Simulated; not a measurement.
Gradients around a point defect in TiO2 with Br replacing O

Defect: Br replacing O, cell charge +1, 36 atoms; a supercell of TiO2 (rutile type, P4_2/mnm) built from an entry of the Crystallography Open Database (COD), with the ions relaxed around the defect (PBE).

```cif
data_Ti12BrO23
_symmetry_space_group_name_H-M 'Pmm2'
_symmetry_Int_Tables_number 25
_cell_length_a 6.4944
_cell_length_b 8.8722
_cell_length_c 6.4944
_cell_angle_alpha 90.000
_cell_angle_beta 90.000
_cell_angle_gamma 90.000
loop_
_atom_site_label
_atom_site_type_symbol
_atom_site_symmetry_multiplicity
_atom_site_Wyckoff_symbol
_atom_site_fract_x
_atom_site_fract_y
_atom_site_fract_z
Ti1 Ti 1 a 0.0000 0.0000 0.9396
Ti2 Ti 2 g 0.0000 0.3343 0.0091
Ti4 Ti 1 c 0.5000 0.0000 0.5066
Ti5 Ti 2 h 0.5000 0.3339 0.5020
Ti7 Ti 2 g 0.0000 0.1935 0.5423
Ti8 Ti 1 b 0.0000 0.5000 0.4777
Ti10 Ti 2 h 0.5000 0.1675 0.9987
Ti11 Ti 1 d 0.5000 0.5000 0.0045
Br Br 1 a 0.0000 0.0000 0.2864
O14 O 2 g 0.0000 0.3249 0.3104
O16 O 1 c 0.5000 0.0000 0.8056
O17 O 2 h 0.5000 0.3407 0.8077
O19 O 4 i 0.3030 0.1691 0.5161
O20 O 2 f 0.3031 0.5000 0.4907
O22 O 4 i 0.8060 0.1690 0.9714
O23 O 2 f 0.8052 0.5000 0.0186
O25 O 1 a 0.0000 0.0000 0.6656
O26 O 2 g 0.0000 0.3578 0.7050
O28 O 1 c 0.5000 0.0000 0.1980
O29 O 2 h 0.5000 0.3255 0.1984
```

One atom of each set is listed; the run and its k-mesh use a cell of 36 atoms with edges of 6.49, 6.49, 8.87 Å.

Level of theory: DFT, PBE, plane waves and PAW, scalar-relativistic, 420 eV cutoff, Γ-centred 3×3×2 k-points, Fermi–Dirac smearing 0.01 eV, cell charge +1.

V_zz is the principal component of the electric field gradient with the largest magnitude, η = (V_xx − V_yy)/V_zz and C_Q = eQV_zz/h.

Moments used: Q(79Br) = 308.7 mb; Q(47Ti) = 302.0 mb; Q(17O) = -25.58 mb.

The last gradient column comes from a run on the pure host: its own cell of 6 atoms at the same lattice, PBE, 7×7×11 k-points, ions relaxed with PBE. Small differences can come from the two k-meshes. Its pressure is 5 GPa.

Question: List the sites by distance from the defect with their parameters.

Answer: The run is not spin-polarised.

```tsv
site	atoms alike	distance (Å)	V_zz (10²¹ V/m²)	η	C_Q (MHz)	V_zz (η) in the pure host
Br	1	0.00	-13.55	0.20	-101	O 2.39 (1.00)
Ti1	1	2.25	-4.79	0.64	-35.0	-1.99 (0.09)
Ti7	2	2.39	-5.70	0.34	-41.6	-1.99 (0.09)
O25	1	2.46	-2.17	0.62	1.34	2.39 (1.00)
O22	4	2.83	2.32	0.92	-1.43	2.39 (1.00)
O14	2	2.89	2.85	0.74	-1.76	2.39 (1.00)
O17	2	5.42	2.25	0.93	-1.39	2.39 (1.00)
Ti11	1	5.79	-2.33	0.56	-17.0	-1.99 (0.09)
```

The nearest sites are listed, then the nearest (where missing) and the farthest of each element: 8 of 20 sites, with |V_zz| up to 3.56 on the others.

Against the pure host, among the host's own atoms, the gradient tensor moves most on Ti1 at 2.25 Å, by 5.87 along its most changed direction (V_zz from -1.99 to -4.79, now along another axis); on Ti11, the farthest listed (5.79 Å), it moves by 0.73. On Ti1 and O25 the largest value lies along another axis than in the host, so the two V_zz can't be compared directly.

The impurity has 3 Ti at 2.25–2.39 Å.

The defect repeats with the cell of 36 atoms, so it feels its images. O17 and Ti11 lie about as near to a second image as to the first, so V_zz and η there (zeros too) aren't those beside a lone defect. The relaxation keeps the site symmetry mm2 of the start, so the impurity can move only along its axis; a start off the site could end lower. A uniform background compensates the cell's charge. The cell keeps the host's lattice, and with the defect in it the PBE pressure is 15 GPa (in a charged cell this depends on the convention for the mean potential). Where η is near 1 the sign of V_zz means little.

The relaxation (9 steps) took 17 min of wall time (17 min of CPU time) and 1 GiB at its peak, on 1 thread of Arm Neoverse N1 (aarch64; 8 cores open to the job, memory cap 3.0 GiB, no GPU), a shared host with a load of 0.8 a core.
